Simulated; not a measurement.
# How much do the gradients of RbBaPO₄ depend on the method?

Cell: a computed structure from the Materials Project (it need not be an observed phase), taken as it stands.

```
Rb Ba P O
1.0
     7.94988    0.00000    0.00000
     0.00000    5.80588    0.00000
     0.00000    0.00000   10.26223
Rb Ba P O
4 4 4 16
Direct
  0.15630 0.75000 0.58427
  0.34370 0.25000 0.08427
  0.84370 0.25000 0.41573
  0.65630 0.75000 0.91573
  0.50075 0.25000 0.69171
  0.00076 0.25000 0.80829
  0.99925 0.75000 0.19171
  0.49924 0.75000 0.30829
  0.77027 0.25000 0.08582
  0.22973 0.75000 0.91418
  0.27027 0.25000 0.41418
  0.72973 0.75000 0.58582
  0.29102 0.97106 0.84152
  0.70898 0.47106 0.15848
  0.79102 0.52894 0.65848
  0.20898 0.02894 0.34152
  0.70898 0.02894 0.15848
  0.29102 0.52894 0.84152
  0.20898 0.47106 0.34152
  0.79102 0.97106 0.65848
  0.96671 0.25000 0.08148
  0.03329 0.75000 0.91852
  0.46671 0.25000 0.41852
  0.53329 0.75000 0.58148
  0.80031 0.75000 0.44314
  0.19969 0.25000 0.55686
  0.30031 0.75000 0.05686
  0.69969 0.25000 0.94314
```

Sites (sets of like atoms) are named by element and the number of their first atom in this list.

First run. Level of theory: DFT, PBE, plane waves and PAW, scalar-relativistic, 420 eV cutoff, Γ-centred 3×4×2 k-points, Fermi–Dirac smearing 0.02 eV.

```json
{"site": "Rb", "atom": "1", "V_zz (10²¹ V/m²)": "3.13", "η": "0.42"}
{"site": "Ba", "atom": "5", "V_zz (10²¹ V/m²)": "-6.61", "η": "0.38"}
{"site": "P", "atom": "9", "V_zz (10²¹ V/m²)": "0.21", "η": "0.75"}
{"site": "O13", "atom": "13", "V_zz (10²¹ V/m²)": "8.22", "η": "0.11"}
{"site": "O21", "atom": "21", "V_zz (10²¹ V/m²)": "7.72", "η": "0.01"}
{"site": "O25", "atom": "25", "V_zz (10²¹ V/m²)": "8.44", "η": "0.12"}
```

Second run. The same atoms and settings, except that the functional is r2SCAN and the cutoff is 500 eV.

Task: Given the first result, estimate the second.

Result: 

| site | atom | V_zz | η | change of V_zz |
| --- | --- | --- | --- | --- |
| Rb | 1 | 3.28 | 0.43 | +0.15 |
| Ba | 5 | -6.96 | 0.40 | -0.35 |
| P | 9 | 0.22 | 0.55 | +0.01 |
| O13 | 13 | 8.42 | 0.10 | +0.20 |
| O21 | 21 | 7.95 | 0.01 | +0.23 |
| O25 | 25 | 8.69 | 0.11 | +0.25 |

The largest change of V_zz is on Ba, from -6.61 to -6.96. In per cent, |V_zz| changes by +5 on Rb, +5 on Ba, +2 to +3 on O (all sites that start above 0.5). Where |V_zz| stays above 0.1, η moves most on P, from 0.75 to 0.55.

Without spin–orbit coupling (the program notes it for Ba and Rb) the gradients can shift by some per cent, and by up to a factor of two, as the program warns.
For the second run: The largest force is 0.5 eV/Å, so the atoms aren't at the calculated equilibrium and relaxing them would move these values.

Time and hardware: of two timed runs behind this (inputs of 28 atoms), the shorter needed 97 s of wall time and the longer 2.8 min, on one thread of Arm Neoverse V1. Launch command: `dft run input.yaml --threads 1 --pin off --max-ram 2560MiB --backend cpu --events-out ev --progress --plain --runs-dir out`. The hosts were shared, and the program was a development build.
